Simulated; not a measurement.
Working through an equation of state with a fit of BP, space group P6_3mc

Program: the DFT code, driven from Python.

Notebook, run cell by cell (the value of a cell's last expression is shown):

**Cell 1**
```python
import dft as az
import numpy as np
from pymatgen.analysis.eos import EOS

SETTINGS = {
    "xc": "lda",
    "cutoff": 510,
    "kgrid": (12, 12, 4),
}
```

**Cell 2**
```python
vectors0 = np.array([
    [3.188316, 0.0, 0.0],
    [-1.594158, 2.761162, 0.0],
    [0.0, 0.0, 5.290074],
])
sites = [
    ("B", (2 / 3, 1 / 3, 0.500407)),
    ("B", (1 / 3, 2 / 3, 0.000407)),
    ("P", (2 / 3, 1 / 3, 0.874593)),
    ("P", (1 / 3, 2 / 3, 0.374593)),
]
```

**Cell 3**
```python
def on_lattice(cell):
    crystal = az.Crystal(lattice=az.Lattice.of(cell))
    for symbol, position in sites:
        crystal = crystal.atom(symbol, position)
    return crystal

# scale the volume, keep shape and fractions
volumes, energies, pressures = [], [], []
for scale in np.linspace(0.95, 1.07, 5):
    cell = vectors0 * scale ** (1 / 3)
    job = (
        on_lattice(cell).calculation()
        .functional(SETTINGS["xc"])
        .occupations(az.OccupationsMethod.FIXED)
        .pseudopotentials("paw")
        .basis(SETTINGS["cutoff"])  # plane waves up to this kinetic energy
        .kpoints(*SETTINGS["kgrid"])  # sampling of the Brillouin zone
        .stress()
    )
    rep = job.run().report
    volumes.append(abs(np.linalg.det(cell)) / len(sites))
    energies.append(rep["free_energy_ev"] / len(sites))
    pressures.append(np.trace(rep["stress_gpa"]) / 3)
    print(f"V = {volumes[-1]:8.4f} A^3/atom  F = {energies[-1]:.5f} eV/atom  P = {pressures[-1]:8.3f} GPa")
```
Output:
```text
V =  11.0606 A^3/atom  F = -438.30721 eV/atom  P =    4.241 GPa
V =  11.4099 A^3/atom  F = -438.31015 eV/atom  P =   -1.405 GPa
V =  11.7592 A^3/atom  F = -438.30165 eV/atom  P =   -6.275 GPa
V =  12.1084 A^3/atom  F = -438.28327 eV/atom  P =  -10.476 GPa
V =  12.4577 A^3/atom  F = -438.25639 eV/atom  P =  -14.095 GPa
```

**Cell 4**
```python
for form in ["murnaghan", "pourier_tarantola", "birch_murnaghan"]:
    fit = EOS(eos_name=form).fit(volumes, energies)
    print(f"{form:18s} V0 {fit.v0:8.4f} A^3/atom  B0 {fit.b0_GPa:7.1f} GPa  B1 {fit.b1:5.2f}")
```
Output:
```text
murnaghan          V0  11.3178 A^3/atom  B0   176.8 GPa  B1  3.97
pourier_tarantola  V0  11.3181 A^3/atom  B0   176.4 GPa  B1  3.74
birch_murnaghan    V0  11.3180 A^3/atom  B0   176.5 GPa  B1  3.82
```

A third-order Birch-Murnaghan fit through the 5 points has its minimum at 11.32 Å³ an atom, 2.8 % below the typed cell, with a bulk modulus of 177 GPa and dB/dP = 3.8. From that minimum the energy rises by 3.3 meV an atom on the compressed side and 54.2 meV on the expanded side. The window is off centre, so dB/dP is rough.

What to keep in mind:
- Total energies depend on the potentials; only differences at equal settings carry meaning.
- Shape and fractional positions are held along the curve, so the bulk modulus is an upper value where they are free to relax.
- Pressure is positive in compression.
- This cell is a computed structure, which may not be the phase found in nature.
- Run time: 18 s on 1 thread of Arm Neoverse V2, on a shared host, peak memory 0.48 GiB.
